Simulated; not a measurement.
# Mo2N (I4_1/amd): reference runs

How does Mo2N come out in PBE? The cell is run as given and disturbed.

Everything below comes from runs of the program. Logs are shortened: lines on timing, memory, paths and dates and some standing lists are left out, and cuts for length are marked.

### 1 The structure

It takes space group I4_1/amd (No. 141, tetragonal). Conventional cell: a = 4.200 Å, b = 4.200 Å, c = 8.000 Å, α = 90.00°, β = 90.00°, γ = 90.00°. Around Mo (site symmetry 2mm) lie 3 N at 2.06 to 2.10 Å. N (site symmetry -4m2) has 6 Mo at 2.06 to 2.10 Å as nearest neighbours.

### 2 Single point, PBE

File input.yaml:

```yaml
crystal:
  lattice:
    - [-2.1, 2.1, 4.0]
    - [2.1, -2.1, 4.0]
    - [2.1, 2.1, -4.0]
  atoms:
    - { symbol: Mo, position: [0.742, 0.742, 0.0] }
    - { symbol: Mo, position: [0.492, 0.992, 0.5] }
    - { symbol: Mo, position: [0.008, 0.508, 0.5] }
    - { symbol: Mo, position: [0.258, 0.258, 0.0] }
    - { symbol: "N", position: [0.75, 0.25, 0.5] }
    - { symbol: "N", position: [0.0, 0.0, 0.0] }
kpoints:
  mp_grid: { grid: [9, 9, 9] }
scf:
  occupations: { method: fermi_dirac, width: 0.05 }
hamiltonian:
  xc: pbe
  pseudopotentials: { kind: all_electron, lapw: { basis_error: 0.001 } }
output:
  forces: true
  stress: true
  eigenvalues: true
  populations: true
```

Potentials or basis: all-electron LAPW, scalar-relativistic.

Command:

```
dft run input.yaml --threads 4 --pin off --max-ram 12288MiB --backend cpu --events-out ev --progress --plain --runs-dir out
```

What it wrote:

```text
Warning: RAYON_NUM_THREADS=4 ignored (pool sized by the plan → 4); use --threads N
Mo: projections on atomic orbitals take those of the free atom 1s2 2s2 2p6 3s2 3p6 3d10 4s2 4p6 4d5 5s1, of charge +0.00 (hamiltonian.pseudopotentials.projection_atoms)
N: projections on atomic orbitals take those of the free atom 1s2 2s2 2p3, of charge +0.00 (hamiltonian.pseudopotentials.projection_atoms)
LAPW: plane waves up to 9.761 Å⁻¹, error target 1.0e-3 eV per atom; small_component_spin mean_spin; N in spheres of 0.927 Å, 7 of its electrons in bands, Dirac shells []; Mo in spheres of 1.137 Å, 32 of its electrons in bands, Dirac shells [] (how accurate: hamiltonian.pseudopotentials.lapw.basis_error, Limitations)
Engine: dft, x86_64-unknown-linux-gnu
Pseudopotentials: kind: all_electron
Pseudopotential: Mo, LAPW, valence charge 32, lapw/all_electron/scalar/gaussian/Mo, Koelling and Harmon's equation, gaussian nucleus
Pseudopotential: N, LAPW, valence charge 7, lapw/all_electron/scalar/gaussian/N, Koelling and Harmon's equation, gaussian nucleus
Functional definition: PBE
  parameter kappa = 0.804
  parameter beta = 0.06672455060314922
  exchange = pbe_x(kappa = kappa, mu = beta*pi^2/3)
  correlation = pbe_c(beta = beta)
Crystal: 6 atoms, lattice volume = 70.560 Å³
Basis set: ecut = 363.0186068079828 eV, 1113 PW (Γ), FFT grids on a1+a3, a2+a3, a3, exchange–correlation at level 2
Bands: 86, of which v1, the nominal top of the filled ones, is band 71 counted from 1 (70 counted from 0)
Symmetry: 16 space group operations
Space group: I41/amd (ITA 141), of the structure as read, at distance tolerance 4.1e-5 Å
k-points: 75 of 729
Non-local potential: Mo, projectors of the file, none
Non-local potential: N, projectors of the file, none
Initial density: superposition of atomic densities (chi_scale 0.1, normalization cell, long waves kept (reshape's long-wave potential 0.00 eV rms))
Initial wavefunctions: plane waves of lowest kinetic energy (no species holds an atomic orbital)
Functional: x = pbe(κ = 0.804, μ = 0.2195149727645171), c = pbe(β = 0.06672455060314922)
iter 1 solved again at ethr=1.12e-2 eV; its pass at ethr=1.00e-1 eV (dr2=1.60e1 eV) is discarded
SCF iter   1: F=—  HF=-443700.347400 eV  |F-HF|=—  |Δ(HF+E_count)|=         —  Δρ=1.43e-1  dr2=1.60e1  ethr=1.12e-2  ⟨swp⟩=2.0  Hψ=41888  notcnv=0
preconditioner: auto → Kerker (q_TF=auto, 3.066 Å⁻¹)  [metal: Δε(μ)=0.009 eV  Ē_g=10.495 eV  σ=0.050 eV  W_gap=0.04  n_scr=34 (ndim 8)  ℏωp=25.8 eV  f_vac=0.000  D(μ)=3.30/eV (n_scr^D=30)]
iter 2 solved again at ethr=5.22e-4 eV; its pass at ethr=1.12e-2 eV (dr2=7.42e-1 eV) is discarded
SCF iter   2: F=—  HF=-443693.529725 eV  |F-HF|=—  |Δ(HF+E_count)|=    6.82e0  Δρ=3.29e-2  dr2=7.42e-1  ethr=5.22e-4  ⟨swp⟩=2.0  Hψ=31669  notcnv=0  defer=1
SCF iter   3: F=—  HF=-443693.354384 eV  |F-HF|=—  |Δ(HF+E_count)|=         —  Δρ=3.52e-2  dr2=1.02e0  ethr=5.22e-4  ⟨swp⟩=2.8  Hψ=20510  notcnv=0
the basis was enlarged: its passes take 649.3 KiB over the memory plan, 4 of 4 planned eigensolver slots
SCF iter   4: F=—  HF=-443693.229091 eV  |F-HF|=—  |Δ(HF+E_count)|=   1.25e-1  Δρ=1.14e-2  dr2=1.05e-1  ethr=5.22e-4  ⟨swp⟩=2.0  Hψ=17507  notcnv=0
SCF iter   5: F=—  HF=-443693.222246 eV  |F-HF|=—  |Δ(HF+E_count)|=   6.85e-3  Δρ=2.68e-3  dr2=4.50e-3  ethr=7.42e-5  ⟨swp⟩=2.0  Hψ=19399  notcnv=0
SCF iter   6: F=—  HF=-443693.219868 eV  |F-HF|=—  |Δ(HF+E_count)|=   2.38e-3  Δρ=8.91e-4  dr2=6.20e-4  ethr=3.17e-6  ⟨swp⟩=2.0  Hψ=19364  notcnv=0
SCF iter   7: F=—  HF=-443693.219724 eV  |F-HF|=—  |Δ(HF+E_count)|=   1.44e-4  Δρ=3.39e-4  dr2=8.50e-5  ethr=4.37e-7  ⟨swp⟩=2.0  Hψ=19360  notcnv=0
SCF iter   8: F=—  HF=-443693.219697 eV  |F-HF|=—  |Δ(HF+E_count)|=   2.75e-5  Δρ=8.72e-5  dr2=9.01e-6  ethr=5.99e-8  ⟨swp⟩=2.1  Hψ=19371  notcnv=0
SCF iter   9: F=—  HF=-443693.219691 eV  |F-HF|=—  |Δ(HF+E_count)|=   5.78e-6  Δρ=5.06e-5  dr2=3.08e-6  ethr=6.35e-9  ⟨swp⟩=2.0  Hψ=19360  notcnv=0
SCF iter  10: F=—  HF=-443693.219690 eV  |F-HF|=—  |Δ(HF+E_count)|=   9.19e-7  Δρ=9.13e-6  dr2=1.25e-7  ethr=2.17e-9  ⟨swp⟩=2.0  Hψ=19360  notcnv=0
SCF iter  11: F=-443693.219690 eV  HF=-443693.219690 eV  |F-HF|=1.37e-8  |Δ(HF+E_count)|=   5.31e-8  Δρ=3.77e-6  dr2=9.11e-9  ethr=8.83e-11  ⟨swp⟩=3.0  Hψ=19820  notcnv=0
SCF 1 converged in 11 iterations: F = -443693.219690 eV  dr2 = 9.11e-9
SCF converged after 11 iterations
Free energy (F): -443693.219690 eV
Harris-Foulkes:  -443693.219690 eV  (|F-HF|=1.37e-8)
Internal energy: -443693.186206 eV  (E = F + TS)
E sigma→0 (E₀):  -443693.202948 eV
Entropy (-TS):   -0.033484 eV (-5.581 meV/atom)
Fermi energy:    23.581594 eV
--- Per-component energies (eV) ---
  E_band       = -21263.519097
  E_kinetic    = 459698.409657
  E_xc         = -13863.963657
  E_electrostatic = -889527.632206  (all electrons and nuclei)
  E_smearing   = -0.033484  (= −TS)
  E_closure    = 0.000000  (closes the sum)
  E_atoms      = -443631.177928  (free atoms, spherical and without spin; not in F)
  Σ components = -443693.219690   (vs F -443693.219690, Δ=0.00e0)
  Basis errors (estimates in eV, not in F): energy 4.2e-4 per atom: plane waves 3.8e-4 (2.2e-4 summed), levels above the bands 7.9e-85, relativity 2.2e-8, radial functions 4.4e-5, core shells 1.4e-10; eigenvalues (radial functions only) 3.1e-6; not estimated: angular momenta, meshes, grids; target (lapw.basis_error) 1.0e-3; muffin-tin radii N 0.927 Å, Mo 1.137 Å
--- Forces (eV/Å), atoms counted from 1 ---
  atom   1  Mo    -0.00000000     0.00000000    -0.38152851
  atom   2  Mo    -0.00000000     0.00000000    -0.38152851
  atom   3  Mo     0.00000000     0.00000000     0.38152851
  atom   4  Mo    -0.00000000     0.00000000     0.38152851
  atom   5  N      0.00000000     0.00000000     0.00000000
  atom   6  N      0.00000000    -0.00000000     0.00000000
  max |Σ_I F_I| component: 1.67e-16 eV/Å
--- Stress (GPa, compression-positive) ---
       10.475915       0.000000      -0.000000
        0.000000      10.475915       0.000000
       -0.000000       0.000000      10.876384
  P = ⅓ Tr σ = 10.6094 GPa (106.094 kbar)
--- Band table (eV; the first three rows and the last of 75) ---
  k-point 0: bands = ["-450.0773", "-450.0773", "-450.0773", "-450.0773", "-354.7801", "-354.7801", "-352.8158", "-352.8158", "-352.8158", "-352.8158", "-352.7958", "-352.7958", "-352.7958", "-352.7958", "-352.7325", "-352.7325", "-352.7325", "-352.7325", "-194.7108", "-194.7108", "-194.7108", "-194.7108", "-194.6874", "-194.6874", "-194.6874", "-194.6874", "-194.6505", "-194.6505", "-194.6505", "-194.6505", "-194.6336", "-194.6336", "-194.6336", "-194.6336", "-194.6290", "-194.6290", "-194.6290", "-194.6290", "-38.1674", "-37.9593", "-37.9544", "-37.9251", "-12.7428", "-12.4897", "-12.4897", "-12.4640", "-12.4640", "-12.2092", "-12.1961", "-12.0073", "-12.0073", "-11.7658", "-11.5813", "-11.5813", "5.8397", "6.3430", "16.6051", "17.6022", "17.6022", "17.7367", "18.0637", "18.0905", "18.0905", "18.2814", "19.0074", "21.4030", "21.4030", "21.9901", "22.7189", "22.7189", "22.9099", "22.9099", "23.2986", "23.8520", "25.3696", "25.8039", "26.1749", "26.2614", "26.4962", "26.4962", "27.0047", "27.7316", "28.1101", "30.4007", "32.8691", "32.8691"]
  k-point 1: bands = ["-450.0773", "-450.0773", "-450.0773", "-450.0773", "-354.7801", "-354.7801", "-352.8158", "-352.8158", "-352.8158", "-352.8158", "-352.7958", "-352.7958", "-352.7958", "-352.7958", "-352.7325", "-352.7325", "-352.7325", "-352.7325", "-194.7108", "-194.7108", "-194.7108", "-194.7108", "-194.6874", "-194.6874", "-194.6874", "-194.6874", "-194.6505", "-194.6505", "-194.6505", "-194.6505", "-194.6336", "-194.6336", "-194.6336", "-194.6336", "-194.6290", "-194.6290", "-194.6290", "-194.6290", "-38.1551", "-37.9643", "-37.9598", "-37.9271", "-12.7114", "-12.5739", "-12.5632", "-12.4445", "-12.4123", "-12.1986", "-12.1406", "-11.9817", "-11.9782", "-11.7902", "-11.6401", "-11.5831", "6.0154", "6.4902", "16.4456", "16.9113", "17.1945", "17.6742", "17.8174", "17.8901", "18.3161", "18.7466", "19.2508", "21.2785", "21.5272", "21.7784", "22.0941", "22.6138", "22.9325", "22.9519", "24.2645", "24.3005", "24.8257", "25.7188", "26.0173", "26.2147", "26.3190", "26.9449", "27.2261", "27.9081", "28.3708", "30.9015", "32.1662", "32.6746"]
  k-point 2: bands = ["-450.0773", "-450.0773", "-450.0773", "-450.0773", "-354.7801", "-354.7801", "-352.8158", "-352.8158", "-352.8158", "-352.8158", "-352.7958", "-352.7958", "-352.7958", "-352.7958", "-352.7325", "-352.7325", "-352.7325", "-352.7325", "-194.7108", "-194.7108", "-194.7108", "-194.7108", "-194.6874", "-194.6874", "-194.6874", "-194.6874", "-194.6505", "-194.6505", "-194.6505", "-194.6505", "-194.6336", "-194.6336", "-194.6336", "-194.6336", "-194.6290", "-194.6290", "-194.6290", "-194.6290", "-38.1212", "-37.9770", "-37.9733", "-37.9349", "-12.7297", "-12.7268", "-12.6201", "-12.3332", "-12.2852", "-12.2732", "-12.0930", "-11.9022", "-11.8993", "-11.8548", "-11.7519", "-11.5881", "6.4860", "6.8795", "15.9610", "15.9729", "16.4998", "16.8743", "17.0583", "17.5114", "18.9767", "19.3792", "20.1102", "21.0027", "21.5027", "21.6879", "21.9000", "22.2016", "23.2614", "23.6082", "23.7346", "24.8271", "24.9163", "25.1307", "25.8525", "26.1526", "26.7589", "27.7636", "27.9829", "28.0860", "29.0880", "30.7570", "32.0466", "32.2970"]
  k-point 74: bands = ["-450.0773", "-450.0773", "-450.0773", "-450.0773", "-354.7801", "-354.7801", "-352.8158", "-352.8158", "-352.8158", "-352.8158", "-352.7958", "-352.7958", "-352.7958", "-352.7958", "-352.7325", "-352.7325", "-352.7325", "-352.7325", "-194.7108", "-194.7108", "-194.7108", "-194.7108", "-194.6874", "-194.6874", "-194.6874", "-194.6874", "-194.6505", "-194.6505", "-194.6505", "-194.6505", "-194.6336", "-194.6336", "-194.6336", "-194.6336", "-194.6290", "-194.6290", "-194.6290", "-194.6290", "-38.0467", "-38.0463", "-37.9614", "-37.9542", "-12.7357", "-12.7333", "-12.3694", "-12.3221", "-12.2512", "-12.2020", "-12.1841", "-12.1517", "-11.8777", "-11.8444", "-11.6692", "-11.6645", "6.2226", "6.2310", "16.6405", "16.8123", "17.5851", "17.6686", "18.4809", "18.4967", "18.5365", "18.7999", "18.9509", "18.9555", "20.0203", "20.2686", "23.6046", "23.6135", "23.6552", "23.6710", "24.4355", "24.5422", "25.3762", "25.6782", "26.0226", "26.1941", "26.2683", "26.7395", "27.1359", "27.3558", "28.6475", "28.7502", "30.1075", "30.6164"]
--- Löwdin populations: 6 sites ---
  site symbol       q [e]
     0     Mo     41.6392
     1     Mo     41.6392
     2     Mo     41.6392
     3     Mo     41.6392
     4      N      7.5786
     5      N      7.5786
  spilling = 0.001572 (of n_electrons = 182.000000)
```

It took 70 s on 4 threads of AMD EPYC 7R43 (Zen 3), shared host; peak memory 1.3 GiB.

Results:

* Free energy: -443693.2197 eV
* Pressure: 10.6 GPa
* Largest force: 0.382 eV/Å
* Band gap on the k mesh: none (metal or under the smearing width)
* Loewdin charges: Mo +0.36; N -0.58 e

Forces on the atoms (eV/Å):
```
Mo   0.000  0.000 -0.382
Mo   0.000  0.000 -0.382
Mo   0.000  0.000  0.382
Mo   0.000  0.000  0.382
N    0.000  0.000  0.000
N    0.000  0.000  0.000
```

(Continued in part 2 of 2.)
